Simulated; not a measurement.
Level of theory: DFT PBE, scalar-relativistic, plane waves, PAW. Settings: cutoff 420 eV, Γ-centred meshes spaced at most about 0.3 Å⁻¹, and about 0.25 Å⁻¹ or finer for metals (2π included), Gaussian smearing. No spin polarisation.

Each guess is relaxed in cell and atoms at zero pressure, on a coarse mesh first where it starts far from rest and then on a converged one. The steps can't lower the symmetry of the start, but it can rise. Energies are static (0 K, no zero-point motion).

This guess for Ga2O3 isn't its lowest structure:

```
Ga O
1.0
     4.11400    0.00000    0.00000
     0.00000    4.11400    0.00000
     0.00000    0.00000    4.11400
Ga O
2 3
Cartesian
  2.0570 2.0570 2.0570
  0.0000 0.0000 0.0000
  2.0570 0.0000 0.0000
  0.0000 2.0570 0.0000
  0.0000 0.0000 2.0570
```

Q: Where does the relaxation end?

A: Pm-3m at 13.9 Å³/atom → Pm-3m at 11.2 Å³/atom. Conventional cell: a = 3.827 Å. Ga on its first site has 12 O at 2.71 Å (long contacts); Ga on its second site is surrounded by 6 O at 1.91 Å; O is surrounded by 2 Ga at 1.91 Å, 4 Ga at 2.71 Å and 8 O at 2.71 Å.

```cif
data_structure
_symmetry_space_group_name_H-M 'P 1'
_symmetry_Int_Tables_number 1
_cell_length_a 3.8267
_cell_length_b 3.8267
_cell_length_c 3.8267
_cell_angle_alpha 90.000
_cell_angle_beta 90.000
_cell_angle_gamma 90.000
_cell_volume 56.04
loop_
_atom_site_label
_atom_site_type_symbol
_atom_site_fract_x
_atom_site_fract_y
_atom_site_fract_z
_atom_site_occupancy
Ga1 Ga 0.50000 0.50000 0.50000 1
Ga2 Ga 0.00000 0.00000 0.00000 1
O1 O 0.50000 0.00000 0.00000 1
O2 O 0.00000 0.50000 0.00000 1
O3 O 0.00000 0.00000 0.50000 1
```

Q: How far does this end lie above the lowest form of Ga2O3 relaxed in the same way, and what is that form?

A: It lies 1.08 eV/atom above the lowest of the 13 forms computed, a structure that the Crystallography Open Database (COD) lists. Space group C2/m (No. 12), monoclinic, a = 12.454 Å, b = 3.083 Å, c = 5.878 Å, β = 103.7°. Ga on its first site is surrounded by 6 O at 1.97–2.11 Å; around Ga on its second site lie 4 O at 1.86–1.90 Å; around O on its first site lie 3 Ga at 1.86–1.97 Å; O on its second site has 1 Ga at 1.90 Å and 3 Ga at 2.04–2.11 Å; 1 more site not described. That form has 11.0 Å³/atom and a gap of 2.01 eV on its mesh; the guess's end has none. Counting O atoms around Ga (those within 1.25 times the shortest such distance or 1.15 times the sum of covalent radii; the shortest distance is added where it is long for a bond; a slash parts the counts of unlike sites), the guess's end has Ga 6/12 from 2.7 Å and the lowest form has Ga 4/6.

Kohn–Sham gaps at this level usually fall short of measured ones. The zero gap of Pm-3m may come from the functional, which often closes small gaps. Some candidate types were left out of the draw beforehand, so a known form may be missing.
